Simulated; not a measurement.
# W2C: what changed settings do

The reference input for the program (plane-wave DFT with PAW):

```yaml
crystal:
  lattice:
    - [3.070045642, 0.0, 0.0]
    - [-1.535022821, 2.6587375167, 0.0]
    - [0.0, 0.0, 4.678428]
  atoms:
    - { symbol: W, position: [0.33333333, 0.66666667, 0.746331] }
    - { symbol: W, position: [0.66666667, 0.33333333, 0.253669] }
    - { symbol: C, position: [0.0, 0.0, 0.0] }
basis:
  ecutwfc: 420
kpoints:
  mp_grid: { grid: [6, 6, 4] }
hamiltonian:
  xc: pbe
scf:
  occupations: { method: gaussian, width: 0.1 }
output:
  forces: true
  stress: true
  eigenvalues: true
```

Command:

```bash
dft run input.yaml --threads 1 --pin off --max-ram 1331MiB --backend cpu --events-out ev --progress --plain --runs-dir out
```

The run converges in 6 SCF iterations on 24 irreducible k-points: pressure -1.88 GPa, largest force 0.172 eV/Å, no gap.

Settings here are deliberately varied, not converged. Each trial's input is given as a difference from the reference's; energies are extrapolated to zero smearing where there is one, and pressure is positive in compression.

Trial 1:

```diff
 kpoints:
-  mp_grid: { grid: [6, 6, 4] }
+  mp_grid: { kspacing: 0.44 }
 scf:
+  n_extra_bands: 0
+  max_iter: 98
```

How does this run end?

The program refuses the input:

```text
Error: inconsistent input (scf.n_extra_bands, scf.occupations.method): n_bands = 16 leaves no empty band above the 16 bands per channel that the deck's 32 electrons occupy, and the occupations search for the Fermi level (a smearing at a finite width, or tetrahedra): a level found among occupied bands alone can fill a metal as an insulator …
```

Next try, with these keys changed back:

```diff
 scf:
-  n_extra_bands: 0
```

The run converges in 6 SCF iterations on 24 irreducible k-points: the reference's energy to 0.01 meV per atom, pressure -1.88 GPa, largest force 0.172 eV/Å, no gap.

Trial 2 (atoms moved):

```diff
 crystal:
   atoms:
-    - { symbol: W, position: [0.33333333, 0.66666667, 0.746331] }
-    - { symbol: W, position: [0.66666667, 0.33333333, 0.253669] }
-    - { symbol: C, position: [0.0, 0.0, 0.0] }
+    - { symbol: W, position: [0.469511925, 0.8184939851, 0.7755979002] }
+    - { symbol: W, position: [0.8232086372, 0.448208054, 0.294893436] }
+    - { symbol: C, position: [-0.0488443846, -0.0744796492, 0.0871950831] }
 hamiltonian:
+  dispersion: none
 scf:
+  convergence: { dr2_threshold: "1e-6 eV" }
```

How does this run end?

The run converges in 6 SCF iterations on 76 irreducible k-points: pressure 36.65 GPa, largest force 14.776 eV/Å, no gap. It warns that the SCF threshold is loose for the forces; that the SCF threshold is loose for the stress.

Trial 3:

```diff
 kpoints:
-  mp_grid: { grid: [6, 6, 4] }
+  mp_grid: { grid: [2, 6, 1], shift: [0.5, 0.5, 0.5] }
 hamiltonian:
-  xc: pbe
+  xc: pbesol
+  dispersion: none
 scf:
+  max_iter: 30
+  convergence: { dr2_threshold: "1e-6 eV" }
```

What does the program give?

The run converges in 6 SCF iterations on 6 irreducible k-points: pressure -12.24 GPa, largest force 0.331 eV/Å, gap on the sampled k-points 0.83 eV (the reference is a metal, so it comes from the sampling or the changed settings). It warns that the SCF threshold is loose for the forces; that the SCF threshold is loose for the stress; that the mesh lowers the symmetry.

Trial 4:

```diff
 basis:
-  ecutwfc: 420
+  ecutwfc: 500
 kpoints:
-  mp_grid: { grid: [6, 6, 4] }
+  mp_grid: { grid: [6, 6, 2] }
 hamiltonian:
-  xc: pbe
+  xc: r2scan
 scf:
-  occupations: { method: gaussian, width: 0.1 }
+  occupations: { method: cold, width: 0.19 }
```

What does the program give?

The run converges in 7 SCF iterations on 14 irreducible k-points: pressure -6.78 GPa, largest force 0.128 eV/Å, no gap.

Wall time of the runs with 3 atoms in the input, where recorded: PBEsol single point, 1.9 s; PBE single point (3 runs), 2.2 to 9.4 s each; r2SCAN single point, 4.4 s. They ran on one thread (processor not recorded). This isn't a like-for-like benchmark. The program was a development build.
